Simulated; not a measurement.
## A run on Ti2C that went wrong

Intended: Ti2C, PBE, plane waves and PAW. The input:

```yaml
crystal:
  lattice:
    - [1.540698181, 0.8895225095, 4.8137698526]
    - [-1.540698181, 0.8895225095, 4.8137698526]
    - [0.0, -1.779045019, 4.8137698526]
  atoms:
    - { symbol: Ti, position: [0.0, 0.0, 3.5453] }
    - { symbol: Ti, position: [0.0, 0.0, 10.896] }
    - { symbol: C, position: [0.0, 0.0, 7.2207] }
basis:
  ecutwfc: 420
kpoints:
  mp_grid: { grid: [6, 6, 6] }
hamiltonian:
  xc: pbe
scf:
  occupations: { method: gaussian, width: 0.1 }
  max_iter: 100
output:
  forces: true
  stress: true
  eigenvalues: true
```

Command:

```bash
dft run input.yaml --threads 1 --pin off --max-ram 2560MiB --backend cpu --events-out ev --progress --plain --runs-dir out
```

Output, shortened (HF is the Harris–Foulkes energy, dr2 the density residual in eV):

```text
basis.fft_grid_basis auto: the FFT boxes are laid along the combinations [[1, 0, -1], [0, 1, -1], [0, 0, 1]] of the cell's own vectors, 3.081, 3.081 and 5.132 Å long. The dense box has 24×24×36 points. Along the cell's own vectors, as sized, it would have 36×36×36, 2.25 times as many …
Pseudopotential: Ti, paw, valence charge 12, recommended cutoff 420 eV (normal)
Pseudopotential: C, paw, valence charge 4, recommended cutoff 420 eV (normal)
Crystal: 3 atoms, lattice volume = 39.583 Å³
Basis set: ecut = 420 eV, 785 PW (Γ), FFT grids on a1−a3, a2−a3, a3, exchange–correlation on 48×48×72 points (8 copies of the dense FFT grid, shifted against one another)
Bands: 18, of which v1, the nominal top of the filled ones, is band 14 counted from 1 (13 counted from 0)
Symmetry: 2 space group operations
Space group: Cm (ITA 8), of the structure as read, at distance tolerance 3.4e-5 Å
k-points: 68 of 216 (time reversal used)
Initial density: superposition of atomic densities, corrected by the library's trained network
SCF iter   1: HF=-5244.021773 eV  Δρ=4.02e-2  dr2=8.49e-1
SCF iter   2: HF=-5243.924367 eV  Δρ=1.93e-2  dr2=2.10e-1
SCF iter   3: HF=-5243.893482 eV  Δρ=3.41e-3  dr2=5.40e-3
SCF iter   4: HF=-5243.892701 eV  Δρ=6.13e-4  dr2=1.31e-4
SCF iter   5: HF=-5243.892718 eV  Δρ=1.55e-4  dr2=7.50e-6
SCF iter   6: HF=-5243.892719 eV  Δρ=3.77e-5  dr2=4.02e-7
SCF iter   7: F=-5243.892719 eV  HF=-5243.892719 eV  Δρ=9.47e-6  dr2=3.10e-8
SCF 1 converged in 7 iterations: F = -5243.892719 eV  dr2 = 3.10e-8
SCF converged after 7 iterations
Free energy (F): -5243.892719 eV
E sigma→0 (E₀):  -5243.884969 eV
Entropy (-TS):   -0.015502 eV (-5.167 meV/atom)
Fermi energy:    12.853101 eV
--- Forces (eV/Å), atoms counted from 1 ---
  atom   1  Ti    -0.00000000    -0.16226989    -3.90623639
  atom   2  Ti     0.00000000     0.15605242     3.92172420
  atom   3  C      0.00000000     0.00621688    -0.01549057
--- Stress (GPa, compression-positive) ---
        3.512790       0.000000      -0.000000
        0.000000      20.158326     -73.965719
       -0.000000     -73.965713     159.121236
  P = ⅓ Tr σ = 60.9308 GPa (609.308 kbar)
```

**Question.** The run converged, but its numbers aren't those of the intended crystal and state. Why?

**Answer.** The fault is Cartesian positions typed as fractional ones. The positions, taken modulo the cell, no longer form the crystal. The cure is fractional positions.

Mended input, as a difference (which also takes the mesh and iteration limit of the reference run):

```diff
 crystal:
   atoms:
-    - { symbol: Ti, position: [0.0, 0.0, 3.5453] }
-    - { symbol: Ti, position: [0.0, 0.0, 10.896] }
-    - { symbol: C, position: [0.0, 0.0, 7.2207] }
+    - { symbol: Ti, position: [0.24549783, 0.24549783, 0.24549783] }
+    - { symbol: Ti, position: [0.75450217, 0.75450217, 0.75450217] }
+    - { symbol: C, position: [0.5, 0.5, 0.5] }
 kpoints:
-  mp_grid: { grid: [6, 6, 6] }
+  mp_grid: { grid: [18, 18, 18] }
 scf:
-  max_iter: 100
```

The mended run converges, with a pressure of 0.55 GPa, a largest force of 0.003 eV/Å, no gap. The faulty run's energy lay 2.78 eV per atom higher.

Time of the mended run: 27 s on 1 thread of Arm Neoverse V1 (shared host), peak memory 0.57 GiB.